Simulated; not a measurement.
The system is YSb.

```
Sb Y
1.0
     0.00000    3.09500    3.09500
     3.09500    0.00000    3.09500
     3.09500    3.09500    0.00000
Sb Y
1 1
Direct
  0.00000 0.00000 0.00000
  0.50000 0.50000 0.50000
```

Base run:

* Program: an electronic-structure code
* Functional: PBEsol
* Potentials or basis: built-in PAW
* Cutoff: 420 eV (not typed: the program's choice for these potentials)
* k mesh: 8 × 8 × 8
* Occupations: fermi-dirac, width 0.05 eV
* Spin: no spin polarisation

Its results: band gap on the k mesh none (metal or under the smearing width); pressure -2.1 GPa.

Q: The run is repeated on the same cell with these changes: hubbard terms from none to Y d U = 1 eV; hubbard projectors from none to ortho-atomic (the default). What comes out?

A: Band gap on the k mesh none (metal or under the smearing width); pressure -0.9 GPa.

Caveats: spin-orbit coupling is left out, which moves the levels of the heavy elements; the PAW data sets come from PBE, with cores solved anew for the run's functional, which leaves a small shift of forces and pressure; U without spin polarisation on a metal has little footing (some runs); the U is typed as a test and isn't derived for this compound (some runs).

Wall time of the runs with 2 atoms in the input: PBEsol+U band structure, 3.8 s; PBEsol band structure, 4.2 s. They ran on 2 threads of Arm Neoverse V1. The times give a sense of scale, and aren't a controlled comparison. The hosts were shared with other jobs. The program was a development build.
